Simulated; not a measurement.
**How far is PAW off for LaSe?**

```xyz
2
Lattice="0.0000 3.0514 3.0514 3.0514 0.0000 3.0514 3.0514 3.0514 0.0000" Properties=species:S:1:pos:R:3 pbc="T T T"
La    0.0000    0.0000    0.0000
Se    3.0514    3.0514    3.0514
```

Atoms are numbered in the order listed.

Structure from Materials Project entry mp-1161 (possibly hypothetical), not relaxed further.

All numbers are computed: DFT, PBE, PAW with the program's default frozen-core files, fully relativistic files with spin-orbit coupling; DFT, PBE, all-electron LAPW, Dirac equation with spin-orbit coupling.

For PAW: a Γ-centred 12×12×12 k mesh, Fermi–Dirac smearing of 0.08 eV, cutoff 420 eV, no spin polarisation. LAPW targets a basis error of 0.5 meV/atom. The runs share mesh, smearing and spin set-up. Plane-wave (PAW) pressures include the program's estimate of the Pulay term.

Stress and pressure are positive in compression.

Levels count from the Fermi level.

| quantity | PAW | LAPW |
| --- | --- | --- |
| pressure (GPa) | 0.14 | 0.15 |
| highest filled level at U (eV) | -0.437 | -0.437 |
| lowest empty level at U (eV) | 1.202 | 1.206 |
| highest filled level at X (eV) | -1.717 | -1.718 |
| lowest empty level at X (eV) | 1.320 | 1.326 |
| highest filled level at K (eV) | -0.437 | -0.437 |
| lowest empty level at K (eV) | 1.202 | 1.206 |

PAW's pressure differs from the LAPW value by -0.02 GPa.

Timing: of two timed runs behind this (inputs of 2 atoms), the shorter took 48 s of wall time and the longer 4 min, on one thread (processor not recorded). The program was a development build.
